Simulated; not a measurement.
What is wrong with this input? (Ti2O)

The input below was meant for crystalline Ti2O, with PBEsol, plane waves and PAW.

```yaml
crystal:
  lattice:
    - [2.9193980238, 0.0, 0.0]
    - [-1.4596990119, 2.5282728524, 0.0]
    - [0.0, 0.0, 4.713]
  atoms:
    - { symbol: Ti, position: [0.6666666667, 0.3333333333, 0.27874] }
    - { symbol: Ti, position: [0.3333333333, 0.6666666667, 0.72126] }
    - { symbol: O, position: [0.0, 0.0, 0.0] }
basis:
  ecutwfc: 420
kpoints:
  mp_grid: { grid: [18, 18, 10] }
hamiltonian:
  xc: pbesol
scf:
  occupations: { method: gaussian, width: 0.1 }
  max_iter: 3
output:
  forces: true
  stress: true
  eigenvalues: true
```

Command:

```bash
dft run input.yaml --threads 1 --pin off --max-ram 2560MiB --backend cpu --events-out ev --progress --plain --runs-dir out
```

The program printed (HF is the Harris–Foulkes energy, dr2 the density residual in eV):

```text
Pseudopotential: Ti, paw, valence charge 12, recommended cutoff 420 eV (normal)
Pseudopotential: O, paw, valence charge 6, recommended cutoff 420 eV (normal)
Crystal: 3 atoms, lattice volume = 34.787 Å³
Basis set: ecut = 420 eV, 687 PW (Γ), exchange–correlation on 40×40×64 points (8 copies of the dense FFT grid, shifted against one another)
Bands: 19, of which v1, the nominal top of the filled ones, is band 15 counted from 1 (14 counted from 0)
Symmetry: 12 space group operations
Space group: P-3m1 (ITA 164), of the structure as read, at distance tolerance 3.3e-5 Å
k-points: 330 of 3240
PAW frozen core: Ti, regenerated for the run's functional, and the local potential with it (the file was generated under x = pbe(κ = 0.804, μ = 0.2195), c = pbe(β = 0.0667))
PAW frozen core: O, regenerated for the run's functional, and the local potential with it (the file was generated under x = pbe(κ = 0.804, μ = 0.2195), c = pbe(β = 0.0667))
Initial density: superposition of atomic densities, corrected by the library's trained network
SCF iter   1: HF=-5511.741480 eV  Δρ=1.38e-2  dr2=6.69e-2
SCF iter   2: HF=-5511.729733 eV  Δρ=6.44e-3  dr2=2.13e-2
SCF iter   3: HF=-5511.725049 eV  Δρ=1.53e-3  dr2=1.37e-3
Error: did not converge after 3 iterations: dr2 = 1.37e-3 (threshold 1.00e-7), under the density mixer `msr1`, which `scf.mixing.algorithm: auto` chose by the deck's other keys (type `scf.mixing.algorithm: msr1` to keep it); raise `scf.max_iter`, which need not help a stalled SCF …
```

Question: What is wrong, and how is it cured?

Answer: The fault is too few SCF iterations allowed. The limit came before the density residual met its threshold. The cure is a higher or no limit.

Mended input, as a difference:

```diff
 scf:
-  max_iter: 3
```

Result of the mended run: no gap, a pressure of 4.43 GPa.

The mended run took 28 s on 1 thread of Intel(R) Xeon(R) Processor @ 2.50GHz (Skylake/Cascade Lake), on a shared host, peak memory 0.47 GiB.